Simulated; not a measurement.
Hg: 30 steps of 2.0 fs from 800 K

The calculation used DFT, r2SCAN, all-electron LAPW, scalar-relativistic.

Command: `dft run input.yaml --threads 2 --pin off --max-ram 4096MiB --backend cpu --events-out ev --progress --plain --runs-dir out` The run took 22 min on 2 threads of Intel(R) Xeon(R) Platinum 8259CL CPU @ 2.50GHz (Skylake/Cascade Lake), with other jobs on the host, peak memory 1.2 GiB.

```yaml
crystal:
  lattice:
    - [4.2486369846, -5.3451649928, 0.0]
    - [4.2486369846, 5.3451649928, 0.0]
    - [-2.1151288124, 0.0, 2.8921990043]
  atoms:
    - { symbol: Hg, position: [0.0, 0.0, 0.0] }
    - { symbol: Hg, position: [0.0, 0.5, 0.0] }
    - { symbol: Hg, position: [0.5, 0.0, 0.0] }
    - { symbol: Hg, position: [0.5, 0.5, 0.0] }
kpoints:
  mp_grid: { grid: [4, 4, 7] }
scf:
  occupations: { method: fermi_dirac, width: 0.08 }
hamiltonian:
  xc: r2scan
  pseudopotentials: { kind: all_electron, lapw: { basis_error: 0.001 } }
output:
  forces: true
  stress: true
md:
  timestep: 2.0
  n_steps: 30
  ensemble: nve
  temperature: 800
  initial_velocities: maxwell_boltzmann
  seed: 219473
```

Spin–orbit coupling is left out, though it moves levels of the heavy atoms by tenths of an eV or more.

The cell is the one relaxed in the Materials Project (mp-1181096); entries there can be hypothetical.

Each frame lists Cartesian positions (Å) and forces (eV/Å). Free energies count from the first step, -2135570.5829 eV.

Step 0 (t = 0.0 fs): E = 0.0 meV, T = 800 K, conserved energy 0.0 meV

```
Hg    0.0000    0.0000    0.0000     0.000   0.000   0.000
Hg    2.1243    2.6726    0.0000     0.000   0.000   0.000
Hg    2.1243   -2.6726    0.0000     0.000   0.000   0.000
Hg    4.2486    0.0000    0.0000     0.000   0.000   0.000
```

Step 1 (t = 2.0 fs): E = 0.0 meV, T = 800 K, conserved energy 0.0 meV

```
Hg    0.0019   -0.0056    0.0041     0.000   0.004  -0.001
Hg    2.1242    2.6770    0.0002    -0.003  -0.002  -0.001
Hg    2.1274   -2.6735   -0.0018     0.001  -0.003  -0.001
Hg    4.2438    0.0021   -0.0025     0.002   0.001   0.002
```

Step 2 (t = 4.0 fs): E = +0.1 meV, T = 800 K, conserved energy 0.0 meV

```
Hg    0.0038   -0.0112    0.0081    -0.001   0.007  -0.002
Hg    2.1241    2.6815    0.0003    -0.005  -0.003  -0.001
Hg    2.1305   -2.6745   -0.0035     0.002  -0.006  -0.001
Hg    4.2389    0.0042   -0.0049     0.004   0.002   0.004
```

Step 3 (t = 6.0 fs): E = +0.2 meV, T = 800 K, conserved energy 0.0 meV

```
Hg    0.0057   -0.0168    0.0122    -0.001   0.011  -0.002
Hg    2.1240    2.6860    0.0005    -0.008  -0.005  -0.002
Hg    2.1336   -2.6755   -0.0053     0.003  -0.010  -0.002
Hg    4.2340    0.0064   -0.0074     0.006   0.003   0.006
```

Step 4 (t = 8.0 fs): E = +0.3 meV, T = 799 K, conserved energy 0.0 meV

```
Hg    0.0076   -0.0224    0.0162    -0.002   0.014  -0.003
Hg    2.1239    2.6904    0.0006    -0.010  -0.006  -0.002
Hg    2.1367   -2.6765   -0.0070     0.004  -0.013  -0.002
Hg    4.2291    0.0085   -0.0098     0.008   0.004   0.008
```

Step 5 (t = 10.0 fs): E = +0.4 meV, T = 799 K, conserved energy 0.0 meV

```
Hg    0.0095   -0.0280    0.0203    -0.002   0.018  -0.004
Hg    2.1238    2.6949    0.0008    -0.013  -0.008  -0.003
Hg    2.1398   -2.6774   -0.0088     0.005  -0.016  -0.003
Hg    4.2242    0.0106   -0.0122     0.010   0.006   0.010
```

Step 6 (t = 12.0 fs): E = +0.6 meV, T = 798 K, conserved energy 0.0 meV

```
Hg    0.0114   -0.0336    0.0243    -0.003   0.022  -0.005
Hg    2.1237    2.6993    0.0009    -0.015  -0.009  -0.004
Hg    2.1429   -2.6784   -0.0105     0.006  -0.019  -0.003
Hg    4.2193    0.0127   -0.0147     0.012   0.007   0.012
```

Step 7 (t = 14.0 fs): E = +0.9 meV, T = 798 K, conserved energy 0.0 meV

```
Hg    0.0133   -0.0392    0.0284    -0.003   0.025  -0.006
Hg    2.1236    2.7038    0.0011    -0.018  -0.010  -0.004
Hg    2.1460   -2.6794   -0.0123     0.007  -0.023  -0.004
Hg    4.2145    0.0149   -0.0171     0.014   0.008   0.014
```

Step 8 (t = 16.0 fs): E = +1.1 meV, T = 797 K, conserved energy 0.0 meV

```
Hg    0.0151   -0.0448    0.0324    -0.003   0.029  -0.007
Hg    2.1235    2.7082    0.0012    -0.021  -0.012  -0.005
Hg    2.1491   -2.6804   -0.0141     0.008  -0.026  -0.005
Hg    4.2096    0.0170   -0.0196     0.016   0.009   0.016
```

Step 9 (t = 18.0 fs): E = +1.4 meV, T = 796 K, conserved energy 0.0 meV

```
Hg    0.0170   -0.0504    0.0365    -0.004   0.032  -0.007
Hg    2.1233    2.7127    0.0014    -0.023  -0.013  -0.005
Hg    2.1522   -2.6814   -0.0158     0.009  -0.029  -0.005
Hg    4.2047    0.0191   -0.0220     0.018   0.010   0.018
```

Step 10 (t = 20.0 fs): E = +1.8 meV, T = 795 K, conserved energy 0.0 meV

```
Hg    0.0189   -0.0560    0.0405    -0.004   0.036  -0.008
Hg    2.1232    2.7171    0.0015    -0.026  -0.015  -0.006
Hg    2.1553   -2.6824   -0.0176     0.010  -0.032  -0.006
Hg    4.1998    0.0212   -0.0244     0.020   0.011   0.020
```

Step 11 (t = 22.0 fs): E = +2.1 meV, T = 794 K, conserved energy 0.0 meV

```
Hg    0.0208   -0.0616    0.0446    -0.005   0.039  -0.009
Hg    2.1231    2.7215    0.0016    -0.028  -0.016  -0.006
Hg    2.1584   -2.6834   -0.0194     0.011  -0.035  -0.006
Hg    4.1950    0.0234   -0.0269     0.022   0.012   0.022
```

Step 12 (t = 24.0 fs): E = +2.6 meV, T = 793 K, conserved energy 0.0 meV

```
Hg    0.0227   -0.0671    0.0486    -0.005   0.043  -0.010
Hg    2.1230    2.7260    0.0018    -0.031  -0.018  -0.007
Hg    2.1615   -2.6844   -0.0211     0.012  -0.038  -0.007
Hg    4.1901    0.0255   -0.0293     0.024   0.013   0.024
```

Step 13 (t = 26.0 fs): E = +3.0 meV, T = 792 K, conserved energy 0.0 meV

```
Hg    0.0246   -0.0727    0.0527    -0.005   0.046  -0.011
Hg    2.1228    2.7304    0.0019    -0.034  -0.019  -0.008
Hg    2.1646   -2.6854   -0.0229     0.013  -0.041  -0.007
Hg    4.1853    0.0276   -0.0317     0.026   0.015   0.026
```

Step 14 (t = 28.0 fs): E = +3.5 meV, T = 791 K, conserved energy 0.0 meV

```
Hg    0.0265   -0.0782    0.0567    -0.006   0.050  -0.012
Hg    2.1227    2.7348    0.0021    -0.036  -0.021  -0.008
Hg    2.1677   -2.6864   -0.0247     0.014  -0.044  -0.008
Hg    4.1804    0.0298   -0.0341     0.028   0.016   0.028
```

Step 15 (t = 30.0 fs): E = +4.0 meV, T = 790 K, conserved energy 0.0 meV

```
Hg    0.0284   -0.0838    0.0608    -0.006   0.053  -0.013
Hg    2.1225    2.7393    0.0022    -0.039  -0.022  -0.009
Hg    2.1708   -2.6874   -0.0264     0.015  -0.048  -0.008
Hg    4.1756    0.0319   -0.0366     0.030   0.017   0.030
```

Step 16 (t = 32.0 fs): E = +4.5 meV, T = 788 K, conserved energy 0.0 meV

```
Hg    0.0303   -0.0893    0.0648    -0.006   0.056  -0.014
Hg    2.1224    2.7437    0.0024    -0.042  -0.024  -0.009
Hg    2.1739   -2.6885   -0.0282     0.016  -0.050  -0.009
Hg    4.1707    0.0341   -0.0390     0.032   0.018   0.032
```

Step 17 (t = 34.0 fs): E = +5.1 meV, T = 787 K, conserved energy 0.0 meV

```
Hg    0.0321   -0.0948    0.0688    -0.007   0.059  -0.015
Hg    2.1222    2.7481    0.0025    -0.044  -0.025  -0.010
Hg    2.1771   -2.6895   -0.0300     0.017  -0.053  -0.009
Hg    4.1659    0.0362   -0.0414     0.034   0.019   0.034
```

Step 18 (t = 36.0 fs): E = +5.7 meV, T = 785 K, conserved energy 0.0 meV

```
Hg    0.0340   -0.1003    0.0729    -0.007   0.063  -0.016
Hg    2.1220    2.7525    0.0026    -0.047  -0.026  -0.010
Hg    2.1802   -2.6906   -0.0317     0.018  -0.056  -0.010
Hg    4.1611    0.0384   -0.0438     0.036   0.020   0.036
```

Step 19 (t = 38.0 fs): E = +6.3 meV, T = 784 K, conserved energy 0.0 meV

```
Hg    0.0359   -0.1058    0.0769    -0.007   0.066  -0.017
Hg    2.1218    2.7569    0.0028    -0.050  -0.028  -0.011
Hg    2.1833   -2.6917   -0.0335     0.019  -0.059  -0.010
Hg    4.1562    0.0405   -0.0461     0.038   0.021   0.038
```

Step 20 (t = 40.0 fs): E = +7.0 meV, T = 782 K, conserved energy 0.0 meV

```
Hg    0.0378   -0.1113    0.0809    -0.007   0.069  -0.018
Hg    2.1216    2.7613    0.0029    -0.053  -0.029  -0.011
Hg    2.1864   -2.6927   -0.0353     0.020  -0.062  -0.011
Hg    4.1514    0.0427   -0.0485     0.039   0.023   0.040
```

Step 21 (t = 42.0 fs): E = +7.7 meV, T = 780 K, conserved energy 0.0 meV

```
Hg    0.0397   -0.1168    0.0849    -0.007   0.072  -0.020
Hg    2.1214    2.7657    0.0030    -0.055  -0.031  -0.011
Hg    2.1896   -2.6938   -0.0371     0.021  -0.065  -0.011
Hg    4.1466    0.0449   -0.0509     0.041   0.024   0.042
```

Step 22 (t = 44.0 fs): E = +8.4 meV, T = 778 K, conserved energy 0.0 meV

```
Hg    0.0415   -0.1222    0.0889    -0.008   0.075  -0.021
Hg    2.1212    2.7701    0.0032    -0.058  -0.032  -0.012
Hg    2.1927   -2.6949   -0.0388     0.022  -0.068  -0.012
Hg    4.1418    0.0470   -0.0533     0.043   0.025   0.044
```

Step 23 (t = 46.0 fs): E = +9.1 meV, T = 777 K, conserved energy 0.0 meV

```
Hg    0.0434   -0.1277    0.0930    -0.008   0.078  -0.022
Hg    2.1210    2.7745    0.0033    -0.061  -0.033  -0.012
Hg    2.1958   -2.6961   -0.0406     0.024  -0.071  -0.012
Hg    4.1370    0.0492   -0.0556     0.045   0.026   0.046
```

Step 24 (t = 48.0 fs): E = +9.9 meV, T = 775 K, conserved energy 0.0 meV

```
Hg    0.0453   -0.1331    0.0970    -0.008   0.081  -0.023
Hg    2.1207    2.7789    0.0034    -0.064  -0.035  -0.013
Hg    2.1990   -2.6972   -0.0424     0.025  -0.074  -0.012
Hg    4.1323    0.0514   -0.0580     0.047   0.027   0.048
```

Step 25 (t = 50.0 fs): E = +10.7 meV, T = 773 K, conserved energy 0.0 meV

```
Hg    0.0472   -0.1385    0.1010    -0.008   0.084  -0.025
Hg    2.1205    2.7833    0.0035    -0.067  -0.036  -0.013
Hg    2.2021   -2.6983   -0.0442     0.026  -0.076  -0.013
Hg    4.1275    0.0536   -0.0603     0.049   0.028   0.051
```

Step 26 (t = 52.0 fs): E = +11.5 meV, T = 770 K, conserved energy 0.0 meV

```
Hg    0.0490   -0.1439    0.1050    -0.008   0.087  -0.026
Hg    2.1202    2.7876    0.0036    -0.070  -0.037  -0.014
Hg    2.2053   -2.6995   -0.0460     0.027  -0.079  -0.013
Hg    4.1227    0.0558   -0.0626     0.051   0.030   0.053
```

Step 27 (t = 54.0 fs): E = +12.3 meV, T = 768 K, conserved energy 0.0 meV

```
Hg    0.0509   -0.1493    0.1090    -0.008   0.090  -0.027
Hg    2.1199    2.7920    0.0038    -0.073  -0.039  -0.014
Hg    2.2085   -2.7007   -0.0478     0.028  -0.082  -0.014
Hg    4.1180    0.0580   -0.0649     0.053   0.031   0.055
```

Step 28 (t = 56.0 fs): E = +13.2 meV, T = 766 K, conserved energy 0.0 meV

```
Hg    0.0528   -0.1546    0.1130    -0.008   0.092  -0.029
Hg    2.1197    2.7963    0.0039    -0.076  -0.040  -0.014
Hg    2.2116   -2.7019   -0.0496     0.029  -0.084  -0.014
Hg    4.1132    0.0602   -0.0672     0.055   0.032   0.057
```

Step 29 (t = 58.0 fs): E = +14.1 meV, T = 764 K, conserved energy 0.0 meV

```
Hg    0.0546   -0.1600    0.1169    -0.008   0.095  -0.030
Hg    2.1193    2.8007    0.0040    -0.079  -0.041  -0.015
Hg    2.2148   -2.7031   -0.0514     0.030  -0.087  -0.014
Hg    4.1085    0.0624   -0.0695     0.056   0.033   0.060
```

Step 30 (t = 60.0 fs): E = +15.0 meV, T = 761 K, conserved energy 0.0 meV

```
Hg    0.0565   -0.1653    0.1209    -0.008   0.097  -0.032
Hg    2.1190    2.8050    0.0041    -0.082  -0.042  -0.015
Hg    2.2180   -2.7043   -0.0532     0.031  -0.090  -0.015
Hg    4.1038    0.0646   -0.0718     0.058   0.035   0.062
```

(1) What is the mean temperature over the last 16 frames?

## Answers

(1) 777 K; so short a run of so small a cell isn't equilibrated.
